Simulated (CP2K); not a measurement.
Runs of CP2K 2026.2 on NaMgF3. Symmetry: Pm-3m, No. 221, cubic system. The conventional cell has a = 3.951 Å, b = 3.951 Å, c = 3.951 Å, α = 90.00°, β = 90.00°, γ = 90.00°. Mg (site symmetry m-3m) is surrounded by 6 F at 1.98 Å. Na (site symmetry m-3m) has 12 F at 2.79 Å as nearest neighbours. F (site symmetry 4/mmm) is surrounded by 2 Mg at 1.98 Å. The cell comes from a database or a generator and needn't be the stable form of this composition.

| level | potentials or basis | smearing | EPS_DEFAULT | NGRIDS | points a segment of the path (NPOINTS) | bands added on the path | gap on the mesh (eV) | pressure (GPa) |
| --- | --- | --- | --- | --- | --- | --- | --- | --- |
| r2SCAN | POTENTIAL_UZH Mg GTH-SCAN-q10, Na GTH-SCAN-q9, F GTH-SCAN-q7; TZVP-MOLOPT-SCAN-GTH basis | fermi-dirac 0.0259 eV | 1.0E-10 | 4 | 8 | 4 | 6.88 | (b) |
| LDA | GTH_POTENTIALS Mg GTH-PADE-q10, Na GTH-PADE-q9, F GTH-PADE-q7; TZVP-MOLOPT-PBE-GTH basis | fermi-dirac 0.05 eV | 1.0E-9 | 4 | 6 | 2 | (a) | -4.9 |
| TB-mBJ | POTENTIAL_UZH Mg GTH-PBE-q10, Na GTH-PBE-q9, F GTH-PBE-q7; TZVP-MOLOPT-PBE-GTH basis | fermi-dirac 0.05 eV | 1.0E-9 | 4 | 8 | 4 | 6.94 | - |
| PBEsol | POTENTIAL_UZH Mg GTH-PBE-q10, Na GTH-PBE-q9, F GTH-PBE-q7; TZVP-MOLOPT-PBE-GTH basis | fermi-dirac 0.05 eV | 1.0E-10 | 5 | 6 | 6 | 5.83 | -0.5 |

Alike in all rows: task band structure; no spin polarisation; cell as given; k mesh 7 × 7 × 7.

Task: Fill in the values left out.

Result: (a) 5.66; (b) -2.4.

Caveats: the basis of atomic orbitals isn't converged, which shifts pressures, moduli and gaps; the potentials were made for another functional, which shifts forces and pressure (some runs); this is a model potential without an energy functional, so only levels have meaning (some runs).

A k mesh can miss the band edges.

Wall-clock times with 5 atoms in the input: LDA band structure, 32 s; PBEsol band structure, 36 s; r2SCAN band structure, 72 s; TB-mBJ band structure, 82 s. They ran on 3 MPI ranks of Intel Xeon Platinum 8375C (Ice Lake). Launch command: `OMP_NUM_THREADS=1 mpirun -n 3 cp2k.psmp -i namgf3_bands.inp -o namgf3_bands.out`. This isn't a like-for-like benchmark. The hosts were shared, so the times are rough.
